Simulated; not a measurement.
## NbRu: equation of state with PBEsol

NbRu:

```
Ru Nb
1.0
     3.18400    0.00000    0.00000
     0.00000    3.18400    0.00000
     0.00000    0.00000    3.18400
Ru Nb
1 1
Direct
  0.50000 0.50000 0.50000
  0.00000 0.00000 0.00000
```

- Program: an electronic-structure code
- Task: equation of state
- Functional: PBEsol
- Potentials or basis: built-in PAW
- Cutoff: 420 eV
- Density cutoff: 1680 eV
- k mesh: 8 × 8 × 8
- Occupations: fermi-dirac, width 0.05 eV
- Spin: no spin polarisation

The equilibrium volume is 15.48 Å³/atom and the bulk modulus is 252 GPa. The pressure derivative of the bulk modulus is 4.3.

Energy against volume, from the lowest point:
```csv
volume (Å³/atom),energy (meV/atom)
15.171,5.00
15.494,0.00
15.817,5.53
16.139,20.49
16.462,43.92
16.785,74.93
17.108,112.70
```

All runs of the series together: 4.6 s on 2 threads of Arm Neoverse V2, with other jobs on the host.
